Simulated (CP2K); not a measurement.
Runs of CP2K 2026.2 on ScF3. Symmetry: Pm-3m, No. 221, cubic system. Conventional cell: a = 4.012 Å, b = 4.012 Å, c = 4.012 Å, α = 90.00°, β = 90.00°, γ = 90.00°. Sc (site symmetry m-3m) has 6 F at 2.01 Å as nearest neighbours. Around F (site symmetry 4/mmm) lie 2 Sc at 2.01 Å. 

| task | level | potentials or basis | cell | smearing | k points reduced by the point group | NGRIDS | CUTOFF of the grids | EXTRAPOLATION | optimiser | gap on the mesh (eV) | pressure (GPa) |
| --- | --- | --- | --- | --- | --- | --- | --- | --- | --- | --- | --- |
| single point | PBE | POTENTIAL_UZH Sc GTH-PBE-q11, F GTH-PBE-q7; TZVP-MOLOPT-PBE-GTH basis | as given | gaussian 0.017 eV | yes | 4 | 750 Ry | - | - | 6.23 | 3.7 |
| relaxation of cell and atoms | PBE+D3(BJ) | POTENTIAL_UZH Sc GTH-PBE-q11, F GTH-PBE-q7; TZVP-MOLOPT-PBE-GTH basis | relaxed | fermi-dirac 0.05 eV | - | 5 | 750 Ry | USE_PREV_P | BFGS | 6.09 | 0.0 |
| single point | PBE | POTENTIAL_UZH Sc GTH-PBE-q11, F GTH-PBE-q7; TZVP-MOLOPT-PBE-GTH basis | as given | gaussian 0.028 eV | yes | 5 | 750 Ry | - | - | 6.23 | 3.7 |
| single point | PBE | POTENTIAL_UZH Sc GTH-PBE-q11, F GTH-PBE-q7; TZVP-MOLOPT-PBE-GTH basis | as given | gaussian 0.013 eV | yes | 5 | 750 Ry | - | - | 6.23 | 3.7 |
| single point | PBE | POTENTIAL_UZH Sc GTH-PBE-q11, F GTH-PBE-q7; TZVP-MOLOPT-PBE-GTH basis | as given | gaussian 0.024 eV | yes | 5 | 750 Ry | - | - | 6.23 | 3.7 |
| single point | PBE | POTENTIAL_UZH Sc GTH-PBE-q11, F GTH-PBE-q7; TZVP-MOLOPT-PBE-GTH basis | as given | gaussian 0.026 eV | yes | 5 | 750 Ry | - | - | 6.23 | 3.7 |
| single point | PBE | POTENTIAL_UZH Sc GTH-PBE-q11, F GTH-PBE-q7; TZVP-MOLOPT-PBE-GTH basis | as given | gaussian 0.016 eV | yes | 4 | 750 Ry | - | - | 6.23 | 3.7 |
| band structure | r2SCAN | POTENTIAL_UZH Sc GTH-SCAN-q11, F GTH-SCAN-q7; TZVP-MOLOPT-SCAN-GTH basis | as given | fermi-dirac 0.05 eV | yes | 5 | 1100 Ry | - | - | (a) | 1.2 |

Alike in all rows: no spin polarisation; k mesh 7 × 7 × 7.

**Question.** Estimate the missing entries.

**Answer.** (a) 6.93.

Caveats: the basis of atomic orbitals isn't converged, which shifts pressures, moduli and gaps; an odd mesh through Γ misses points on the zone boundary, where band edges often lie (some runs).

Wall times with 4 atoms in the input: PBE single point (6 runs), 33 to 39 s each; r2SCAN band structure, 79 s; PBE+D3(BJ) cell relaxation, 2.4 min. They ran on one thread of Intel Xeon Platinum 8488C (Sapphire Rapids). Launch command of the longest: `OMP_NUM_THREADS=1 cp2k.psmp -i scf3_vcrelax.inp -o scf3_vcrelax.out`. The times give a sense of scale, and aren't a controlled comparison. The hosts were shared, so the times are rough.
